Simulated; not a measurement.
**B2Ru under changes of volume**

One of the cells (8.972 Å³/atom); the others are scaled copies at fixed shape and fractional positions:

```
Ru B
1.0
     2.86500    0.00000    0.00000
     0.00000    4.64500    0.00000
     0.00000    0.00000    4.04500
Ru B
2 4
Direct
  0.50000 0.50000 0.15080
  0.00000 0.00000 0.84920
  0.50000 0.69100 0.63900
  0.50000 0.30900 0.63900
  0.00000 0.19100 0.36100
  0.00000 0.80900 0.36100
```

| Property | Result |
| --- | --- |
| Program | unnamed code |
| Functional | PBEsol |
| Potentials or basis | all-electron LAPW, scalar-relativistic |
| Cutoff | 303 eV (chosen from the basis error) |
| Basis error allowed | 0.001 eV/atom |
| k mesh | 9 × 6 × 7 |
| Occupations | fermi-dirac, width 0.05 eV |
| Spin | no spin polarisation |

```csv
volume (Å³/atom),energy over the lowest point (meV/atom),pressure (GPa),largest force (eV/Å)
8.433,19.46,16.4,0.539
8.613,5.58,8.6,0.521
8.792,0.00,1.5,0.503
8.972,?,?,?
9.151,10.53,-10.5,0.467
9.331,25.22,-15.6,0.597
9.510,45.38,-20.3,0.720
```

**Question.** What does the run at 8.972 Å³/atom give?

**Answer.** Energy over the lowest point 1.90 meV/atom; pressure -4.8 GPa; largest force 0.485 eV/Å.

Worked out: A Birch-Murnaghan fit of order 3 (a polynomial in V^(-2/3)) to the other rows has its minimum at 8.83 Å³/atom with B0 = V·E''(V) = 320 GPa and B' = 4.1 at fixed shape and positions, which overstates the stiffness. It gives 1.91 meV/atom at 8.972 Å³/atom, against the run's 1.90, and -dE/dV = -4.8 GPa, against -4.8.

Energies are extrapolated to zero smearing.

Run times: 7 timed runs behind this (PBEsol single point; inputs of 6 atoms) took 21 to 22 s of wall time each (median 22 s), on 4 threads of Arm Neoverse V1. Launch command: `dft run input.yaml --threads 4 --pin off --max-ram 12288MiB --backend cpu --events-out ev --progress --plain --runs-dir out`. The hosts were shared, so the times are rough. The program was a development build.
